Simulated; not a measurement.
Runs of the program on TaNi3. Symmetry: I4/mmm, No. 139, tetragonal system. The conventional cell has a = 3.627 Å, b = 3.627 Å, c = 7.455 Å, α = 90.00°, β = 90.00°, γ = 90.00°. Ta (site symmetry 4/mmm) is surrounded by 12 Ni at 2.56 to 2.60 Å. Around Ni (site symmetry 4/mmm) lie 4 Ta at 2.56 Å and 8 Ni at 2.60 Å. Around Ni (site symmetry -4m2) lie 8 Ni at 2.56 to 2.60 Å and 4 Ta at 2.60 Å.

```tsv
task	level	spin	fixed moment (μB)	k mesh	cutoff (eV)	points for each segment of the path	atoms under strain	gap on the mesh (eV)	pressure (GPa)	moment (μB)
single point	PBE	collinear, program default start	0.0	9 × 9 × 9	420	-	-	-	2.4	0.00
single point	PBE	collinear, ferromagnetic start	6.0	9 × 9 × 9	420	-	-	-	(c)	6.00
phonons	PBEsol	collinear, ferromagnetic start	-	10 × 10 × 10	420	-	-	none	-	0.00
band structure	PBEsol	non-collinear, ferromagnetic start, SOC	-	10 × 10 × 10	420	14	-	none	-7.0	0.00
single point	PBE	collinear, ferromagnetic start	0.8	9 × 9 × 9	420	-	-	-	3.1	0.80
single point	PBE	collinear, ferromagnetic start	2.2	9 × 9 × 9	420	-	-	-	7.1	2.20
single point	PBE	collinear, ferromagnetic start	4.5	9 × 9 × 9	420	-	-	-	(b)	4.50
single point	PBE	collinear, ferromagnetic start	3.0	9 × 9 × 9	420	-	-	-	(a)	3.00
single point	PBE	collinear, ferromagnetic start	3.8	9 × 9 × 9	420	-	-	-	13.1	3.80
elastic constants	PBEsol	collinear, ferromagnetic start	-	10 × 10 × 10	420	-	clamped	none	-6.8	0.00
```

Alike in all rows: potentials or basis built-in PAW; cell as given; smearing fermi-dirac 0.05 eV.

Question: Estimate the missing entries.

Answer: (a) 9.9; (b) 16.5; (c) 25.3.

Caveats: the thresholds are loose for stress (some runs); the total moment is fixed, so each spin has its own Fermi level (some runs); the PAW data sets come from PBE, with cores solved anew for the run's functional, which leaves a small shift of forces and pressure (some runs); the starting moments weren't kept (some runs); the cell is more than 3 GPa from zero pressure, which shifts response properties (some runs); elastic constants of metals need much finer meshes, so these are rough (some runs).

A k mesh can miss the band edges, and rows without SOC leave out spin-orbit coupling on Ta.

A gap of «none» marks a metal or a gap under the smearing width.

Wall-clock times: PBE single point (7 runs, 4 atoms), 8 to 24 s each; PBEsol elastic-constant run (4 atoms), 2.2 min; PBEsol band structure with spin-orbit coupling (4 atoms), 4.4 min; PBEsol phonon run, 7 min. They ran on 2 threads of Arm Neoverse V1 or Arm Neoverse V2. Launch command: `dft run input.yaml --threads 2 --pin off --max-ram 5632MiB --backend cpu --events-out ev --progress --plain --runs-dir out`. This isn't a like-for-like benchmark. The hosts were shared, so the times are rough. The program was a development build.
